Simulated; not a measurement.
Ga2AsP:

```
As Ga P
1.0
     1.96511    1.13456    6.41726
    -1.96511    1.13456    6.41726
     0.00000   -2.26911    6.41726
As Ga P
1 2 1
Direct
  0.87507 0.87507 0.87507
  0.49751 0.49751 0.49751
  0.00244 0.00244 0.00244
  0.37498 0.37498 0.37498
```

The cell comes from a database or a generator and needn't be the stable form of this composition.

Base run:

| Property | Result |
| --- | --- |
| Program | unnamed code |
| Functional | PBEsol |
| Potentials or basis | all-electron LAPW, scalar-relativistic |
| Cutoff | 299 eV (chosen from the basis error) |
| Basis error allowed | 0.002 eV/atom |
| k mesh | 8 × 8 × 8 |
| Occupations | fermi-dirac, width 0.05 eV |
| Spin | no spin polarisation |

Its results: band gap on the k mesh 0.93 eV, direct; pressure -0.4 GPa; largest force 0.023 eV/Å.

**Question.** After a change of settings the same cell gave: band gap on the k mesh 1.46 eV, direct; pressure 0.1 GPa; largest force 0.017 eV/Å. Which change was it?
A. functional from PBEsol to r2SCAN
B. functional from PBEsol to LDA
C. functional from PBEsol to PBE

**Answer.** A.

r2SCAN gives the wider gap, since meta-GGAs in the generalised Kohn-Sham scheme recover part of the derivative discontinuity.

Wall time of the runs with 4 atoms in the input: LDA band structure, 58 s; PBEsol band structure, 62 s; r2SCAN band structure, 70 s; PBE band structure, 71 s. They ran on 2 threads of Intel Xeon Platinum 8259CL (Skylake/Cascade Lake). The times give a sense of scale, and aren't a controlled comparison. The hosts were shared, so the times are rough. The program was a development build.
